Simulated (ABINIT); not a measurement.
# SnPt (P6_3/mmc) in ABINIT: relaxation of cell and atoms with r2SCAN

Aim: the relaxation of cell and atoms of SnPt with r2SCAN.

Everything below comes from runs of ABINIT 10.8.3 (patched build). Logs are shortened: lines on timing, memory, paths and dates and some standing lists are left out, and cuts for length are marked. The log counts tension as positive stress, the text compression.

### Step 1. The structure

The structure is hexagonal, space group P6_3/mmc (No. 194). Conventional cell: a = 4.101 Å, b = 4.101 Å, c = 5.441 Å, α = 90.00°, β = 90.00°, γ = 120.00°. Pt (site symmetry -3m) is surrounded by 2 Pt at 2.72 Å and 6 Sn at 2.73 Å. Sn (site symmetry -6m2) has 6 Pt at 2.73 Å as nearest neighbours.

### Step 2. Relaxation of cell and atoms, r2SCAN

The input, run.abi:

```
pp_dirpath "./"
pseudos "Pt.GGA_PBE-JTH.xml, Sn.GGA_PBE-JTH.xml"

acell 3*1.0 Angstrom
rprim
     4.1014000000     0.0000000000     0.0000000000
    -2.0507000000     3.5519165911     0.0000000000
     0.0000000000     0.0000000000     5.4405000000
ntypat 2
znucl 78 50
natom 4
typat 1 1 2 2
xcart
     0.0000000000     0.0000000000     2.7202500000
     0.0000000000     0.0000000000     0.0000000000
     2.0507000002     1.1839721969     4.0803750000
    -0.0000000002     2.3679443942     1.3601250000 Angstrom
chkprim 0
chksymtnons 0
tolsym 1.0e-6

ecut 707.496042 eV
pawecutdg 48.0
pawovlp -1

kptopt 1
ngkpt 5 5 3
nshiftk 1
shiftk 0.0 0.0 0.0

ixc -497498
usekden 1
pawxcdev 0

nband 29
occopt 3
tsmear 0.05 eV

nstep 100
tolvrs 1.0e-7

iomode 3
prtwf 0
prtden 0
prteig 0
prtebands 0
enunit 2

ionmov 2
ntime 60
tolmxf 5.0e-5
optcell 2
dilatmx 1.08
ecutsm 0.5
```

Potentials or basis: JTH PAW PBE v2.0.

The run is started by

```
mpirun --bind-to none -np 4 abinit run.abi > log 2>&1
```

run.abo:

```text
.Version 10.8.3 of ABINIT
 Symmetries : space group P6_3/m m c (#194); Bravais hP (primitive hexag.)
================================================================================
 Values of the parameters that define the memory need of the present run
     intxc =       0    ionmov =       2      iscf =      17    lmnmax =      18
     lnmax =       6     mgfft =      54  mpssoang =       3    mqgrid =    3463
     natom =       4  nloc_mem =       2    nspden =       1   nspinor =       1
    nsppol =       1      nsym =      24    n1xccc =       1    ntypat =       2
    occopt =       3   xclevel =       2
       mpw =        4316          nfft =       86400          nkpt =          10
Pmy_natom=         1
 PAW method is used; the additional fine FFT grid is defined by:
   mgfftf=        72    nfftf =    209952
================================================================================
================================================================================

--------------------------------------------------------------------------------
------------- Echo of variables that govern the present computation ------------
--------------------------------------------------------------------------------
 -outvars: echo values of preprocessed input variables --------
            acell      1.8897261259E+00  1.8897261259E+00  1.8897261259E+00 Bohr
              amu      1.95080000E+02  1.18710000E+02
          chkprim           0
      chksymtnons           0
          dilatmx      1.08000000E+00
             ecut      2.60000000E+01 Hartree
           ecutsm      5.00000000E-01 Hartree
           enunit           2
           ionmov           2
              ixc     -497498
         kptrlatt        5    0    0      0    5    0      0    0    3
          kptrlen      3.08431650E+01
            natom           4
            nband          29
            ngfft          40      40      54
          ngfftdg          54      54      72
             nkpt          10
            nstep         100
             nsym          24
            ntime          60
           ntypat           2
           occopt           3
          optcell           2
        pawecutdg      4.80000000E+01 Hartree
          pawovlp     -1.0000000000E+00
         pawxcdev           0
           prtden           0
        prtebands           0
           prteig           0
          prtkden           1
            prtwf           0
            rprim      4.1014000000E+00  0.0000000000E+00  0.0000000000E+00
                      -2.0507000000E+00  3.5519165911E+00  0.0000000000E+00
                       0.0000000000E+00  0.0000000000E+00  5.4405000000E+00
          spgroup         194
           tolsym      1.00000000E-06
           tolvrs      1.00000000E-07
           tsmear      1.83746611E-03 Hartree
            typat      1  1  2  2
          usekden           1
           useylm           1
           xangst      0.0000000000E+00  0.0000000000E+00  2.7202500000E+00
                       0.0000000000E+00  0.0000000000E+00  0.0000000000E+00
                       2.0507000000E+00  1.1839721970E+00  4.0803750000E+00
                      -3.8922699762E-16  2.3679443941E+00  1.3601250000E+00
            xcart      0.0000000000E+00  0.0000000000E+00  5.1405274940E+00
                       0.0000000000E+00  0.0000000000E+00  0.0000000000E+00
                       3.8752613664E+00  2.2373831931E+00  7.7107912410E+00
                      -7.3553242631E-16  4.4747663862E+00  2.5702637470E+00
             xred      0.0000000000E+00  0.0000000000E+00  5.0000000000E-01
                       0.0000000000E+00  0.0000000000E+00  0.0000000000E+00
                       6.6666666667E-01  3.3333333333E-01  7.5000000000E-01
                       3.3333333333E-01  6.6666666667E-01  2.5000000000E-01
            znucl       78.00000   50.00000

================================================================================

 chkinp: Checking input parameters for consistency.

================================================================================
== DATASET  1 ==================================================================

--- !DatasetInfo
iteration_state: {dtset: 1, }
dimensions: {natom: 4, nkpt: 10, mband: 29, nsppol: 1, nspinor: 1, nspden: 1, mpw: 4316, }
cutoff_energies: {ecut:  26.0, pawecutdg:  48.0, }
electrons: {nelect:   4.80000000E+01, charge:   0.00000000E+00, occopt:   3.00000000E+00, tsmear:   1.83746611E-03, }
meta: {optdriver: 0, ionmov: 2, optcell: 2, iscf: 17, paral_kgb: 0, }
...

 Real(R)+Recip(G) space primitive vectors, cartesian coordinates (Bohr,Bohr^-1):
 R(1)=  7.7505227  0.0000000  0.0000000  G(1)=  0.1290236  0.0744918  0.0000000
[... 898 lines left out ...]

================================================================================

 ----iterations are completed or convergence reached----

 Mean square residual over all n,k,spin=   11.437E-10; max=  18.301E-08
 reduced coordinates (array xred) for    4 atoms
      -0.000000000000     -0.000000000000      0.500000000000
      -0.000000000000     -0.000000000000      0.000000000000
       0.666666666667      0.333333333333      0.750000000000
       0.333333333333      0.666666666667      0.250000000000
 rms dE/dt=  4.1131E-28; max dE/dt=  5.3853E-28; dE/dt below (all hartree)
    1       0.000000000000      0.000000000000      0.000000000000
    2       0.000000000000      0.000000000000      0.000000000000
    3       0.000000000000     -0.000000000000      0.000000000000
    4      -0.000000000000      0.000000000000      0.000000000000

 cartesian coordinates (angstrom) at end:
    1     -0.00000000000000    -0.00000000000000     2.74375732282615
    2     -0.00000000000000    -0.00000000000000     0.00000000000000
    3      2.07067248791189     1.19550331830571     4.11563598423923
    4     -0.00000000000000     2.39100663661142     1.37187866141308

 cartesian forces (hartree/bohr) at end:
    1     -0.00000000000000    -0.00000000000000    -0.00000000000000
    2     -0.00000000000000    -0.00000000000000    -0.00000000000000
    3     -0.00000000000000     0.00000000000000    -0.00000000000000
    4      0.00000000000000    -0.00000000000000    -0.00000000000000
 frms,max,avg= 4.4418433E-29 1.2042230E-28   0.000E+00  0.000E+00  0.000E+00 h/b

 cartesian forces (eV/Angstrom) at end:
    1     -0.00000000000000    -0.00000000000000    -0.00000000000000
    2     -0.00000000000000    -0.00000000000000    -0.00000000000000
    3     -0.00000000000000     0.00000000000000    -0.00000000000000
    4      0.00000000000000    -0.00000000000000    -0.00000000000000
 frms,max,avg= 2.2840877E-27 6.1923634E-27   0.000E+00  0.000E+00  0.000E+00 e/A
 length scales=  7.826007797211  7.826007797242 10.369899792191 bohr
              =  4.141344975824  4.141344975840  5.487514645652 angstroms
 Fermi (or HOMO) energy (hartree) =   0.28549   Average Vxc (hartree)=  -0.43506
 Eigenvalues (hartree) for nkpt=  10  k points:
 kpt#   1, nband= 29, wtk=  0.01333, kpt=  0.0000  0.0000  0.0000 (reduced coord)
  -0.53681   -0.53681   -0.53478   -0.53478   -0.53478   -0.53421   -0.53421   -0.53418
  -0.53337   -0.53337   -0.14623    0.04220    0.04906    0.07080    0.08019    0.08019
   0.12436    0.12436    0.15922    0.15922    0.20679    0.20679    0.32738    0.34991
   0.34991    0.43660    0.46894    0.48328    0.48329
      occupation numbers for kpt#   1
   2.00000    2.00000    2.00000    2.00000    2.00000    2.00000    2.00000    2.00000
   2.00000    2.00000    2.00000    2.00000    2.00000    2.00000    2.00000    2.00000
   2.00000    2.00000    2.00000    2.00000    2.00000    2.00000    0.00000    0.00000
   0.00000    0.00000    0.00000    0.00000    0.00000
 prteigrs : prtvol=0 or 1, do not print more k-points.

 Fermi (or HOMO) energy (eV) =   7.76854   Average Vxc (eV)= -11.83871
 Eigenvalues (   eV  ) for nkpt=  10  k points:
 kpt#   1, nband= 29, wtk=  0.01333, kpt=  0.0000  0.0000  0.0000 (reduced coord)
 -14.60728  -14.60728  -14.55223  -14.55223  -14.55200  -14.53654  -14.53654  -14.53579
 -14.51375  -14.51375   -3.97923    1.14822    1.33511    1.92650    2.18221    2.18221
   3.38412    3.38412    4.33272    4.33272    5.62700    5.62700    8.90856    9.52154
   9.52154   11.88046   12.76037   13.15085   13.15086
 prteigrs : prtvol=0 or 1, do not print more k-points.

--- !EnergyTerms
iteration_state     : {dtset: 1, itime: 7, icycle: 1, }
comment             : Components of total free energy in Hartree
kinetic             :  3.91466497092230E+01
hartree             :  5.35965983236030E+01
xc                  : -1.84296775980274E+01
Ewald energy        : -1.60030407401905E+02
psp_core            :  1.00557280073273E+01
local_psp           : -1.53852147247126E+02
PAW spherical_terms :  1.72230256688622E+02
internal            : -5.72829995182820E+01
'-kT*entropy'       : -8.45139112732450E-04
total_energy        : -5.72838446573947E+01
total_energy_eV     : -1.55877282262714E+03
...

--- !EnergyTermsDC
iteration_state     : {dtset: 1, itime: 7, icycle: 1, }
comment             : '"Double-counting" decomposition of free energy'
band_energy         : -7.32427761892305E+00
Ewald energy        : -1.60030407401905E+02
psp_core            :  1.00557280073273E+01
xc_dc               : -5.63522814659792E+01
PAW spherical_terms :  1.56367919582599E+02
internal            : -5.72833188968811E+01
'-kT*entropy'       : -8.45139112732450E-04
total_energy_dc     : -5.72841640359939E+01
total_energy_dc_eV  : -1.55878151336156E+03
...

--- !EnergyTermsWithPAWCore
iteration_state     : {dtset: 1, itime: 7, icycle: 1, }
comment             : 'Components of total free energy, including PAW core contributions'
Total energy        : -4.91843712140463E+04
Total energy DC     : -4.91843715334249E+04
Total energy (eV)   : -1.33837492237112E+06
Total energy DC (eV): -1.33837493106186E+06
...

 Cartesian components of stress tensor (hartree/bohr^3)
  sigma(1 1)=  4.37177935E-07  sigma(3 2)=  0.00000000E+00
  sigma(2 2)=  4.37177744E-07  sigma(3 1)=  0.00000000E+00
  sigma(3 3)=  4.11839289E-07  sigma(2 1)=  0.00000000E+00

-Cartesian components of stress tensor (GPa)         [Pressure= -1.2614E-02 GPa]
- sigma(1 1)=  1.28622189E-02  sigma(3 2)=  0.00000000E+00
- sigma(2 2)=  1.28622133E-02  sigma(3 1)=  0.00000000E+00
- sigma(3 3)=  1.21167302E-02  sigma(2 1)=  0.00000000E+00

== END DATASET(S) ==============================================================
================================================================================

 -outvars: echo values of variables after computation  --------
            acell      7.8260077972E+00  7.8260077972E+00  1.0369899792E+01 Bohr
           etotal     -5.7284164036E+01
            fcart     -1.7203185155E-29 -9.9322635799E-30 -0.0000000000E+00
                      -1.7203185155E-29 -9.9322635799E-30 -0.0000000000E+00
                      -8.6015925774E-29  2.9796790740E-29 -0.0000000000E+00
                       1.2042229608E-28 -9.9322635799E-30 -0.0000000000E+00
            rprim      1.0000000000E+00  0.0000000000E+00  0.0000000000E+00
                      -5.0000000000E-01  8.6602540379E-01  0.0000000000E+00
                       0.0000000000E+00  0.0000000000E+00  1.0000000000E+00
           strten      4.3717793461E-07  4.3717774414E-07  4.1183928876E-07
                       0.0000000000E+00  0.0000000000E+00  0.0000000000E+00
           xangst     -1.3103531839E-28 -5.2004848381E-28  2.7437573228E+00
                      -1.3103531839E-28 -5.2004848381E-28  6.1512204344E-33
                       2.0706724879E+00  1.1955033183E+00  4.1156359842E+00
                      -3.8996612815E-16  2.3910066366E+00  1.3718786614E+00
             xred     -1.0414139682E-28 -1.4500126595E-28  5.0000000000E-01
                      -1.0414139682E-28 -1.4500126595E-28  1.1209483403E-33
                       6.6666666667E-01  3.3333333333E-01  7.5000000000E-01
                       3.3333333333E-01  6.6666666667E-01  2.5000000000E-01
 Calculation completed.
```

Wall time 5.2 min (4 MPI ranks of Arm Neoverse V2, shared host); peak memory 0.84 GiB.

Results:

| Property | Result |
| --- | --- |
| Free energy | -1558.7815 eV |
| Relaxed volume | 20.38 Å³/atom |
| Relaxed cell | a = 4.141 Å, b = 4.141 Å, c = 5.488 Å, α = 90.00°, β = 90.00°, γ = 120.00° |
| Space group after relaxing (to 0.05 Å) | P6_3/mmc (No. 194) |
| Energy gained by relaxing | 7.0 meV/atom |
| Ionic steps | 7 |
| Pressure after relaxing | 0.0 GPa |
| Band gap on the k mesh | none (metal or under the smearing width) |
| Valence electrons inside the program's atomic spheres | Pt 8.73; Sn 11.95 |

The path:
```csv
step,energy change (eV),largest force (eV/Å),pressure (GPa),volume (Å³)
1,0.0000,0.0000,4.18,79.26
2,-0.0200,0.0000,2.15,80.27
3,-0.0278,0.0000,0.16,81.39
4,-0.0279,0.0000,0.00,81.49
5,-0.0279,0.0000,-0.03,81.51
6,-0.0279,0.0000,-0.04,81.52
7,-0.0279,0.0000,-0.01,81.51
```

Final structure:
```cif
data_structure
_symmetry_space_group_name_H-M 'P 1'
_symmetry_Int_Tables_number 1
_cell_length_a 4.1413
_cell_length_b 4.1413
_cell_length_c 5.4875
_cell_angle_alpha 90.000
_cell_angle_beta 90.000
_cell_angle_gamma 120.000
_cell_volume 81.51
loop_
_atom_site_label
_atom_site_type_symbol
_atom_site_fract_x
_atom_site_fract_y
_atom_site_fract_z
_atom_site_occupancy
Pt1 Pt 0.00000 0.00000 0.50000 1
Pt2 Pt 0.00000 0.00000 0.00000 1
Sn1 Sn 0.66667 0.33333 0.75000 1
Sn2 Sn 0.33333 0.66667 0.25000 1
```

Levels at points of the mesh, in eV from the Fermi level:
```
           k point  band 20  band 21  band 22  band 23  band 24  band 25  band 26  band 27  band 28  band 29
(0.00, 0.00, 0.00)    -3.44    -2.14    -2.14     1.14     1.75     1.75     4.11     4.99     5.38     5.38
```

Caveat: the k mesh is coarse (spacing up to 0.38 Å⁻¹), so the values aren't converged; totals of a meta-GGA on PAW files have another zero than those of a GGA; the PAW data sets were made with another functional, which shifts forces and pressure a little. Spin-orbit coupling is left out, which matters for the levels of Pt.
